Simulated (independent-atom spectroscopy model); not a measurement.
## CsCuO₂: electron backscattering and penetration

Material: CsCuO₂, density 4.392 g/cm³ (from a cell in the Crystallography Open Database). Monte Carlo simulation with 6000 electron tracks, free-atom Dirac elastic cross sections and the Joy-Luo stopping power; no straggling, secondaries or channelling.

Input settings:

```yaml
task: "sem"
elements: ["Cs", "Cu", "O"]
counts: [1, 1, 2]
density: 4.392   # g/cm^3
beam_energy: [2, 3, 50]   # keV
tilt: 60   # deg
```

Beam tilt 60° from the normal.

```
beam (keV)  backscatter coefficient  mean exit energy / beam energy  depth holding 99 % of tracks (nm)  median deposition depth (nm)  radius holding 90 % of exits (nm)
         2                     0.50                            0.73                                 54                            12                                 33
         3                     0.50                            0.75                                 96                            22                                 60
        50                     0.54                            0.80                               8700                          2400                               5100
```

Run: 1.2 s of CPU time on 1 thread of Intel(R) Xeon(R) Processor @ 2.60GHz (shared host), peak memory 0.87 GiB.
